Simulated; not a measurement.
Band topology of RbAu with spin–orbit coupling (computed with an electronic-structure code)

Space group Pm-3m (No. 221), 2 atoms in the cell of the first input below: a = 4.098 Å, b = 4.098 Å, c = 4.098 Å, α = 90.00°, β = 90.00°, γ = 90.00°.

The structure is a measured one, not always of the ambient phase, taken without relaxation (pressure 1.0 GPa with this functional, without spin–orbit coupling). Functional: PBE.

Input:

```yaml
crystal:
  lattice:
    - [4.0980002145, 0.0, 0.0]
    - [0.0, 4.0980002145, 0.0]
    - [0.0, 0.0, 4.0980002145]
  atoms:
    - { symbol: Rb, position: [0.5, 0.5, 0.5] }
    - { symbol: Au, position: [0.0, 0.0, 0.0] }
basis:
  ecutwfc: 420
  ecutrho_ratio: 4
kpoints:
  mp_grid: { grid: [6, 6, 6] }
hamiltonian:
  xc: pbe
scf:
  occupations: { method: gaussian, width: 0.05 }
output:
  forces: true
  stress: true
  eigenvalues: true
  populations: true
  topological_invariants: true
magnetization:
  noncollinear: true
  spin_orbit: true
```

```bash
dft run input.yaml --threads 4 --pin off --max-ram 9216MiB --backend cpu --events-out ev --progress --plain --runs-dir out
```

Time: 14 s on 4 threads of Intel(R) Xeon(R) Platinum 8375C CPU @ 2.90GHz (Ice Lake) (shared host), peak memory 0.76 GiB.

Without spin–orbit coupling the gap on a 8×8×8 mesh is 0.23 eV. With it, in a separate run (self-consistent on 6×6×6, bands on 12×12×12), a gap of 0.19 eV parts the filled from the empty bands (a gap on a mesh is an upper bound, as the edges may lie between its points, so gaps on unlike meshes don't measure the coupling's effect alone). The indices are those of the lowest 28 bands, and their direct separation from the next band is open.

Odd-parity bands among them at the eight time-reversal-invariant momenta (inversion centre at 0.000 0.000 0.000):

```
          k  odd bands
0.0 0.0 0.0         12
0.0 0.0 0.5          8
0.0 0.5 0.0          8
0.0 0.5 0.5         12
0.5 0.0 0.0          8
0.5 0.0 0.5         12
0.5 0.5 0.0         12
0.5 0.5 0.5          8
```

What are the Z2 indices by the rule of Fu and Kane?

Each Kramers pair counts once, so δ = (−1)^(odd bands / 2): +, +, +, +, +, +, +, +. The product of all eight gives ν0, the products over the planes k_i = 1/2 the weak indices: (0;000). The Wilson-loop planes give (0;000).

The cell is scaled in volume by 0.96 and 1.05 with the atoms carried along. Do the indices change?

No.

| volume ratio | pressure with spin–orbit coupling (GPa) | smallest direct separation sampled (eV) | at k | separation | Z2 |
| --- | --- | --- | --- | --- | --- |
| 0.96 | 1.7 | 0.999 | -0.50 -0.50 -0.50 | open | (0;000) |
| 1.00 | 1.0 | 1.151 | -0.50 -0.50 -0.50 | open | (0;000) |
| 1.05 | 0.2 | 1.321 | -0.50 -0.50 -0.50 | open | (0;000) |

Caveats: Kohn–Sham gaps are too small; Z2 indices don't see topology that rests on crystal symmetry, and an even number of inversions cancels.

RbAu comes out as a topologically trivial semiconductor, despite the strong spin–orbit coupling of gold. The parity counts, 12 or 8 depending on the momentum, are those expected of closed-shell Rb⁺ and Au⁻ ions, with the gold 6s shell filled. This fits the picture of an auride, in which relativistic stabilisation of the 6s level makes gold a good electron acceptor. Spin–orbit coupling splits the filled 5d states but has no first-order effect on an s level, so heavy gold alone needn't bring about a band inversion.

The gap is indirect: 0.19 eV lies far below the smallest sampled direct separation of 1.151 eV. That separation grows on expansion and shrinks on compression, probably because closer gold neighbours broaden the 6s band and raise its antibonding states at the zone corner. The indices are thus robust over the volumes tested, but the direct separations don't show whether the compressed crystal keeps its indirect gap or becomes a semimetal with overlapping bands.
